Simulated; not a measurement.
Below is a relaxed structure of SnCl2. The cell was found from a structure generator's guess, not taken from experiment.

Method: DFT PBE, scalar-relativistic, plane waves, PAW. Cutoff 420 eV, Γ-centred mesh, Gaussian smearing, no spin polarisation.

```xyz
6
Lattice="6.8177 0.0000 0.0000 0.0000 6.8177 0.0000 0.0000 0.0000 4.0467" Properties=species:S:1:pos:R:3 pbc="T T T"
Sn    0.0000    0.0000    2.0233
Sn    3.4088    3.4088    2.0233
Cl    1.7756    5.1844    0.6576
Cl    5.0421    1.6332    0.6576
Cl    5.1844    5.0421    3.3890
Cl    1.6332    1.7756    3.3890
```

Energies over the elements count from the elements' standard structures at the same level (Cl₂ as a molecule), with no fitted energy shifts. The references include grey tin.

(1) Find its symmetry and describe it.

(2) How far does it lie from the elements in energy?

(3) Is it a metal?

## Answers

(1) P-42_1m (No. 113). Conventional cell: a = 6.818 Å, c = 4.047 Å. Around Sn lie 4 Cl at 2.77 Å; Cl has 2 Sn at 2.77 Å.

(2) −0.922 eV/atom.

(3) No, the gap on the 4×4×8 mesh is 0.73 eV.

The last run used a 4×4×8 mesh (in the run's order of axes) for its 6-atom cell and Gaussian smearing of 0.02 eV. Weakly bound directions are ill-defined at this level, which has no dispersion term. Kohn–Sham gaps at this level usually fall short of measured ones. A structure relaxed within its symmetry needn't be a true minimum. Another cell of SnCl2 relaxed alike, in Pnma (a cell as deposited in COD), lies 125 meV/atom lower, so this cell isn't the stable form at this level.

Wall-clock times, where recorded: PBE single point (6 atoms), 6.7 s; PBE cell relaxation (3 runs, 6 to 12 atoms), 38 to 83 s each. They ran on one thread of Intel Xeon Platinum 8488C (Sapphire Rapids). Launch command: `dft run input.yaml --threads 1 --pin off --max-ram 2560MiB --backend cpu --events-out ev --progress --plain --runs-dir out`. Each time covers all that its run computed. The hosts were shared, and the program was a development build.
